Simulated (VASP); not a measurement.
Ba2ZrO4, 7 atoms in the cell. Symmetry: I4/mmm, No. 139, tetragonal system. The conventional cell has a = 4.205 Å, b = 4.205 Å, c = 13.587 Å, α = 90.00°, β = 90.00°, γ = 90.00°. Around Ba (site symmetry 4mm) lie 1 O at 2.45 Å. Zr (site symmetry 4/mmm) has 6 O at 2.10 to 2.34 Å as nearest neighbours. Around O (site symmetry 4mm) lie 1 Zr at 2.34 Å and 1 Ba at 2.45 Å. Around O (site symmetry mmm) lie 2 Zr at 2.10 Å. 

| Quantity | Value |
| --- | --- |
| Program | VASP 6.6.1 |
| Task | single point |
| Functional | PBE |
| Potentials or basis | VASP PAW PBE potentials, release 64 (Ba_sv, Zr_sv, O) |
| Cutoff | 520 eV |
| k mesh | 7 × 7 × 7 |
| Occupations | gaussian, width 0.05 eV |
| Spin | no spin polarisation |
| Further INCAR settings | ALGO = Fast; EDIFF = 1e-05; NBANDS = 37 |

Potentials or basis: VASP PAW PBE potentials, release 64 (Ba_sv, Zr_sv, O).

Launch:

```sh
$ cat potpaw_PBE.64/Ba_sv/POTCAR potpaw_PBE.64/Zr_sv/POTCAR potpaw_PBE.64/O/POTCAR > POTCAR
$ mpirun -np 1 vasp_std > vasp.out
```

Hardware: 1 thread of Intel(R) Xeon(R) 6975P-C (Granite Rapids) (shared host).

How long does it take, and how much memory?

It took 9.2 min on 1 thread of Intel(R) Xeon(R) 6975P-C (Granite Rapids) (shared host), peak memory 0.54 GiB. Counts: scf iterations 32, k points 40.
